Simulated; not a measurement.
TiAl2O5: Al-27 NMR of the central transition

Cell: a Materials Project structure (computed, not necessarily an observed phase).

Space group P2_1 (No. 4); a = 3.6599, b = 9.6273, c = 5.1020 Å, β = 110.96°.

```csv
site,Wyckoff,site symmetry,x,y,z
Ti,2a,1,0.1259,0.0621,0.2548
Al3,2a,1,0.1427,0.4314,0.2842
Al4,2a,1,0.1914,0.7546,0.3794
O7,2a,1,0.0606,0.6124,0.1168
O8,2a,1,0.0440,0.8805,0.0881
O9,2a,1,0.2451,0.2545,0.4923
O10,2a,1,0.3179,0.5791,0.6334
O11,2a,1,0.3075,0.9253,0.6156
```

One atom of each set is listed.

Method: Kohn–Sham DFT, PBE, plane waves and PAW, scalar-relativistic, 420 eV cutoff, Γ-centred 6×2×4 k-points, Fermi–Dirac smearing 0.02 eV.

Al-27 has I = 5/2 and Q = 146.6 mb (Pyykkö 2018); at 35.2 T its Larmor frequency is ν₀ = 390.8 MHz. Only the quadrupole interaction is simulated: positions count from each site's isotropic chemical shift, and J coupling is left out, as are shift anisotropy and dipolar coupling, which fast spinning averages.

(1) Give C_Q, η, the quadrupolar product P_Q = |C_Q|(1 + η²/3)^½, the second-order isotropic shift and the breadth of the pattern (fast magic-angle spinning) for each Al site.

Results:

(1) 

```json
{"site": "Al3", "first shell": "6 O at 1.84–2.19 Å", "C_Q (MHz)": "4.58", "η": "0.65", "P_Q (MHz)": "4.89", "δ_QIS (ppm)": "-0.940", "breadth (kHz)": "0.847"}
{"site": "Al4", "first shell": "6 O at 1.84–2.08 Å", "C_Q (MHz)": "-1.99", "η": "0.63", "P_Q (MHz)": "2.12", "δ_QIS (ppm)": "-0.177", "breadth (kHz)": "0.160"}
```

δ_QIS = −(ν_Q²/30ν₀²)[I(I+1) − 3/4](1 + η²/3) × 10⁶ ppm with ν_Q = 3|C_Q|/[2I(2I−1)]; it falls as 1/B₀² in ppm, and the breadth as 1/B₀ in kHz.

Timing: the run behind this (16 atoms in its input) took 52 s of wall time on one thread of Arm Neoverse V1. Command: `dft run input.yaml --threads 1 --pin off --max-ram 2560MiB --backend cpu --events-out ev --progress --plain --runs-dir out`. The host was shared, and the program was a development build.
